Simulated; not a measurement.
Independent-particle absorption of AlN (F-43m, a = 4.403 Å, b = 4.403 Å, c = 4.403 Å, α = 90.00°, β = 90.00°, γ = 90.00°), no local fields or excitons, 0.1 eV broadening. All numbers below come from an electronic-structure code, DFT PBE, scalar-relativistic, plane waves, PAW.

Plane waves to 420 eV, a k mesh through Γ of 10×10×10 on the computed 2-atom cell and Gaussian smearing (0.02 eV); no spin polarisation. The spectrum is summed on a 15×15×15 mesh.

```
Al N
1.0
     0.00000    2.20159    2.20159
     2.20159    0.00000    2.20159
     2.20159    2.20159    0.00000
Al N
1 1
Direct
  0.00000 0.00000 0.00000
  0.75000 0.75000 0.75000
```

```json
{"photon energy (eV)": "0.0", "ε2,xx": "0.00"}
{"photon energy (eV)": "0.4", "ε2,xx": "0.00"}
{"photon energy (eV)": "0.8", "ε2,xx": "0.00"}
{"photon energy (eV)": "1.2", "ε2,xx": "0.00"}
{"photon energy (eV)": "1.6", "ε2,xx": "0.00"}
{"photon energy (eV)": "2.0", "ε2,xx": "0.00"}
{"photon energy (eV)": "2.4", "ε2,xx": "0.00"}
{"photon energy (eV)": "2.8", "ε2,xx": "0.00"}
{"photon energy (eV)": "3.2", "ε2,xx": "0.00"}
{"photon energy (eV)": "3.6", "ε2,xx": "0.00"}
{"photon energy (eV)": "4.0", "ε2,xx": "0.18"}
{"photon energy (eV)": "4.4", "ε2,xx": "0.72"}
{"photon energy (eV)": "4.8", "ε2,xx": "0.97"}
{"photon energy (eV)": "5.2", "ε2,xx": "2.20"}
{"photon energy (eV)": "5.6", "ε2,xx": "3.43"}
{"photon energy (eV)": "6.0", "ε2,xx": "4.40"}
{"photon energy (eV)": "6.4", "ε2,xx": "5.50"}
{"photon energy (eV)": "6.8", "ε2,xx": "7.49"}
{"photon energy (eV)": "7.2", "ε2,xx": "7.68"}
{"photon energy (eV)": "7.6", "ε2,xx": "8.32"}
{"photon energy (eV)": "8.0", "ε2,xx": "8.18"}
{"photon energy (eV)": "8.4", "ε2,xx": "3.90"}
{"photon energy (eV)": "8.8", "ε2,xx": "2.53"}
{"photon energy (eV)": "9.2", "ε2,xx": "4.60"}
{"photon energy (eV)": "9.6", "ε2,xx": "5.06"}
{"photon energy (eV)": "10.0", "ε2,xx": "4.28"}
{"photon energy (eV)": "10.4", "ε2,xx": "4.62"}
{"photon energy (eV)": "10.8", "ε2,xx": "5.68"}
{"photon energy (eV)": "11.2", "ε2,xx": "6.34"}
{"photon energy (eV)": "11.6", "ε2,xx": "5.14"}
{"photon energy (eV)": "12.0", "ε2,xx": "6.01"}
{"photon energy (eV)": "12.4", "ε2,xx": "6.31"}
{"photon energy (eV)": "12.8", "ε2,xx": "5.01"}
{"photon energy (eV)": "13.2", "ε2,xx": "3.48"}
{"photon energy (eV)": "13.6", "ε2,xx": "2.96"}
{"photon energy (eV)": "14.0", "ε2,xx": "2.93"}
```

The strongest peak lies near 7.8 eV. ε∞ (xx, yy, zz) = 4.8, 4.8, 4.8.

This zinc-blende form isn't the usual stable structure of the compound.

Cost: 1 run of about 0.21 core-minutes, on Arm Neoverse V1 (shared hosts).